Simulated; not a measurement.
Runs of the program on YbAs. Symmetry: Fm-3m, No. 225, cubic system. Conventional cell: a = 5.698 Å, b = 5.698 Å, c = 5.698 Å, α = 90.00°, β = 90.00°, γ = 90.00°. Yb (site symmetry m-3m) has 6 As at 2.85 Å as nearest neighbours. As (site symmetry m-3m) has 6 Yb at 2.85 Å as nearest neighbours.

```tsv
task	level	cell	k mesh	smearing	atoms under strain	mesh quality	gap on the mesh (eV)	pressure (GPa)	moment (μB)	relaxed volume (Å³/atom)
relaxation of cell and atoms	revPBE+D4	relaxed	8 × 8 × 8	fermi-dirac 0.05 eV	-	not flagged	none	0.0	0.00	23.60
relaxation of cell and atoms	PBEsol0	relaxed	4 × 4 × 4	fermi-dirac 0.05 eV	-	coarse	none	0.0	(b)	24.32
elastic constants	PBEsol	as given	6 × 6 × 6	fermi-dirac 0.05 eV	relaxed	not flagged	none	-0.1	0.00	-
single point	PBE	as given	8 × 8 × 8	gaussian 0.1 eV	-	not flagged	none	3.6	0.00	-
phonons	PBEsol	as given	6 × 6 × 6	fermi-dirac 0.05 eV	-	not flagged	none	-	0.00	-
single point	PBE	as given	8 × 8 × 8	gaussian 0.03 eV	-	not flagged	none	3.6	0.17	-
relaxation of cell and atoms	BLYP+D3(BJ)	relaxed	8 × 8 × 8	fermi-dirac 0.05 eV	-	not flagged	-	0.0	0.00	23.16
relaxation of cell and atoms	BLYP+D4	relaxed	8 × 8 × 8	fermi-dirac 0.05 eV	-	not flagged	-	0.0	0.00	(a)
```

Alike in all rows: potentials or basis built-in PAW; spin collinear, ferromagnetic start; cutoff (eV) 420.

Q: Fill in the values left out.

A: (a) 24.07; (b) 0.16.

Caveats: some runs use coarse meshes; spin-orbit coupling is left out, which moves the levels of the heavy elements; without U or exact exchange the f levels are misplaced, which can close gaps and shift moments and volumes (some runs); the PAW data sets come from PBE, with cores solved anew for the run's functional, which leaves a small shift of forces and pressure (some runs); the plane-wave basis is chosen anew once the cell has moved, so the energies of steps on either side of that aren't comparable (some runs); the starting moments weren't kept (some runs); pairwise dispersion overbinds metals, which lowers pressure and volume (some runs); the magnetic or orbital state may not be the lowest (some runs).

A k mesh can miss the band edges, and the runs leave out spin-orbit coupling on As, Yb.

A gap of «none» marks a metal or a gap under the smearing width.

Wall time of the runs: PBE single point (2 runs, 2 atoms), 3.1 to 3.6 s each; PBEsol elastic-constant run (2 atoms), 8.2 s; BLYP+D3(BJ) cell relaxation (2 atoms), 8.4 s; revPBE+D4 cell relaxation (2 atoms), 11 s; BLYP+D4 cell relaxation (2 atoms), 13 s; PBEsol phonon run, 13 s; PBEsol0 cell relaxation (2 atoms), 2.5 min. They ran on 2 threads of various AMD EPYC and Arm Neoverse processors. Launch command: `dft run input.yaml --threads 2 --pin off --max-ram 5632MiB --backend cpu --events-out ev --progress --plain --runs-dir out`. The times give a sense of scale, and aren't a controlled comparison. The hosts were shared with other jobs. The program was a development build.
